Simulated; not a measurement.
The system is Bi2Pd (Urvantsevite).

```
Bi Pd
1.0
    -1.68100    1.68100    6.49150
     1.68100   -1.68100    6.49150
     1.68100    1.68100   -6.49150
Bi Pd
2 1
Direct
  0.63700 0.63700 0.00000
  0.36300 0.36300 0.00000
  0.00000 0.00000 0.00000
```

| Quantity | Value |
| --- | --- |
| Program | unnamed code |
| Task | single point |
| Functional | PBE |
| Potentials or basis | built-in PAW |
| Cutoff | 420 eV (not typed: the program's choice for these potentials) |
| k mesh | 11 × 11 × 11 |
| Occupations | fermi-dirac, width 0.05 eV |
| Spin | no spin polarisation |

On this cell: pressure 3.1 GPa; largest force 0.106 eV/Å; band gap on the k mesh none (metal or under the smearing width).

The same run follows on a disturbed copy (atoms moved at random, drawn with an rms of 0.05 Å):

```
Bi Pd
1.0
    -1.68100    1.68100    6.49150
     1.68100   -1.68100    6.49150
     1.68100    1.68100   -6.49150
Bi Pd
2 1
Cartesian
  0.0091 -0.0450 8.2631
  -0.0257 0.0318 4.6923
  -0.0385 0.0308 -0.0110
```

Q: What does the disturbed cell give?

A: The energy (extrapolated to zero smearing) moves by +1.4 meV/atom; pressure 3.0 GPa; largest force 0.142 eV/Å; band gap on the k mesh none (metal or under the smearing width).

Forces in eV/Å, atoms in the order of the input:
```
Bi  -0.060  0.097  0.084
Bi  -0.009 -0.011 -0.055
Pd   0.070 -0.086 -0.029
```

Stress tensor (GPa, compression positive):
```
 3.20 -0.07 -0.15
-0.07  3.17  0.33
-0.15  0.33  2.49
```

Caveats: spin-orbit coupling is left out, which moves the levels of the heavy elements.

Run times: of two timed runs behind this (PBE single point; inputs of 3 atoms), the shorter needed 10 s of wall time and the longer 2 min, on one thread of Intel Xeon at 2.3 GHz. Launch command: `dft run input.yaml --threads 1 --pin off --max-ram 3584MiB --backend cpu --events-out ev --progress --plain --runs-dir out`. The hosts were shared, so the times are rough. The program was a development build.
